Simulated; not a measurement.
YCrO4:

```
Y Cr O
1.0
    -3.55600    3.55600    3.12550
     3.55600   -3.55600    3.12550
     3.55600    3.55600   -3.12550
Y Cr O
2 2 8
Direct
  0.75000 0.25000 0.50000
  0.00000 0.00000 0.00000
  0.25000 0.75000 0.50000
  0.50000 0.50000 0.00000
  0.66800 0.85000 0.18200
  0.60000 0.91800 0.68200
  0.66800 0.48600 0.81800
  0.23600 0.91800 0.31800
  0.08200 0.76400 0.68200
  0.15000 0.33200 0.81800
  0.08200 0.40000 0.31800
  0.51400 0.33200 0.18200
```

| Property | Result |
| --- | --- |
| Program | unnamed code |
| Task | relaxation of cell and atoms |
| Functional | r2SCAN |
| Potentials or basis | built-in PAW |
| Cutoff | 500 eV (not typed: the program's choice for these potentials) |
| k mesh | 6 × 6 × 6 |
| Occupations | fermi-dirac, width 0.05 eV |
| Spin | collinear spin, ferromagnetic start |
| Starting moments | [0.0, 0.0, 3.0, 3.0, 0.0, 0.0, 0.0, 0.0, 0.0, 0.0, 0.0, 0.0] μB |

At the start: volume 13.17 Å³/atom.

**Question.** How do energy, volume and symmetry change on relaxing?

**Answer.** It ends after 6 steps and the volume is 13.16 Å³/atom (-0.1 %); space group I4_1/amd (No. 141, to 0.05 Å); moment 2.00 μB per cell.

Step by step:
| step | energy change (eV) | largest force (eV/Å) | volume (Å³) |
| --- | --- | --- | --- |
| 1 | 0.0000 | 1.2558 | 158.09 |
| 2 | -0.0989 | 0.2506 | 155.12 |
| 3 | -0.1314 | 0.0782 | 157.46 |
| 4 | -0.1327 | 0.0176 | 157.91 |
| 5 | -0.1329 | 0.0077 | 157.92 |
| 6 | -0.1328 | 0.0077 | 157.92 |

Final structure:
```xyz
12
Lattice="-3.5565 3.5565 3.1213 3.5565 -3.5565 3.1213 3.5565 3.5565 -3.1213" Properties=species:S:1:pos:R:3 pbc="T T T"
Y     0.0000    3.5565    1.5607
Y     0.0000    0.0000    0.0000
Cr    3.5565    0.0000    1.5607
Cr    0.0000    0.0000    3.1213
O     1.3051    0.0000    4.1986
O     3.5565    1.3051    2.6379
O     2.2514    3.5565    1.0772
O     3.5565   -1.3051    2.6379
O     4.8616    0.0000    0.4834
O     3.5565    2.2514   -1.0772
O     2.2514    0.0000    0.4834
O     0.0000    1.3051    2.0441
```

Caveat: the magnetic or orbital state may not be the lowest; the plane-wave basis is chosen anew once the cell has moved, so the energies of steps on either side of that aren't comparable; only a ferromagnetic start was run, and an antiferromagnetic order may lie lower in energy; the PAW data sets come from PBE, with cores solved anew for the run's functional, which leaves a small shift of forces and pressure.

Cost: the r2SCAN cell relaxation behind this (12 atoms in its input) took 5.2 min (wall time) on 4 threads of AMD EPYC 7R43 (Zen 3), with a peak memory of 1.4 GiB. Command: `dft run input.yaml --threads 4 --pin off --max-ram 11264MiB --backend cpu --events-out ev --progress --plain --runs-dir out`. The host was shared, and the program was a development build.
